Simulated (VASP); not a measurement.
Here is a VASP 6.6.1 calculation.

INCAR

```
ALGO = Normal
DIPOL = 0.5 0.5 0.500
EDIFF = 1E-8
ENCUT = 750
GGA = PS
IDIPOL = 3
ISIF = 2
ISMEAR = 0
LASPH = T
LCHARG = F
LDIPOL = T
LREAL = F
LVACPOTAV = T
LVHAR = T
LWAVE = F
NBANDS = 24
NELM = 120
PREC = Accurate
SIGMA = 0.05
```

KPOINTS

```
k-points
0
Gamma
  13 13 1
```

The input POSCAR:

```
MoSe2
1.0
    3.2880000000      0.0000000000      0.0000000000
   -1.6440000000      2.8474915300      0.0000000000
    0.0000000000      0.0000000000     25.2250000000
Se Mo
2 1
Direct
    0.3333333333      0.6666666667      0.4360753221
    0.3333333333      0.6666666667      0.5639246779
    0.6666666667      0.3333333333      0.5000000000
```

Potentials or basis: VASP PAW PBE potentials, release 64 (Se, Mo_sv).

Launch:

```sh
$ cat potpaw_PBE.64/Se/POTCAR potpaw_PBE.64/Mo_sv/POTCAR > POTCAR
$ mpirun -np 1 vasp_std > vasp.out
```

Question: What does it give for the largest force?

Answer: 0.826 eV/Å.

Question: Predict the ionisation potential of the upper face.

Answer: 5.55 eV.

Forces in eV/Å, atoms in the order of the input:
```
Se   0.000  0.000 -0.826
Se   0.000  0.000  0.826
Mo   0.000  0.000  0.000
```

Caveat: the PAW data sets were made with another functional, which shifts forces and pressure a little; the cell's inner coordinates are idealised or old, which leaves forces on the atoms.

The PBEsol single point behind this (3 atoms in its input) needed 3.4 min of wall time on one MPI rank of Intel Xeon 6975P-C (Granite Rapids). The host was shared with other jobs, which can slow a run.
